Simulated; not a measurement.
Crystal: FeSb.

```
Sb Fe
1.0
     4.06000    0.00000    0.00000
    -2.03000    3.51606    0.00000
     0.00000    0.00000    5.13000
Sb Fe
2 2
Direct
  0.66667 0.33333 0.75000
  0.33333 0.66667 0.25000
  0.00000 0.00000 0.50000
  0.00000 0.00000 0.00000
```

Base run:

```yaml
Program: an electronic-structure code
Functional: PBEsol
Potentials_or_basis: built-in PAW
Cutoff: "420 eV (not typed: the program's choice for these potentials)"
k_mesh: 8 × 8 × 5
Occupations: fermi-dirac, width 0.05 eV
Spin: collinear spin, ferrimagnetic start
Starting_moments: "[0.0, 0.0, 3.0, -1.5] μB"
```

Its results: band gap on the k mesh none (metal or under the smearing width); pressure -9.1 GPa.

Q: The run is repeated on the same cell with these changes: spin from collinear spin, ferrimagnetic start to no spin polarisation. What comes out?

A: Band gap on the k mesh none (metal or under the smearing width); pressure -12.9 GPa.

Caveats: the PAW data sets come from PBE, with cores solved anew for the run's functional, which leaves a small shift of forces and pressure; the starting moments weren't kept (some runs).

Time and hardware: of two timed runs behind this (PBEsol single point; inputs of 4 atoms), the shorter took 3.8 s of wall time and the longer 21 s, on 2 threads of Arm Neoverse N1. The hosts were shared with other jobs. The program was a development build.
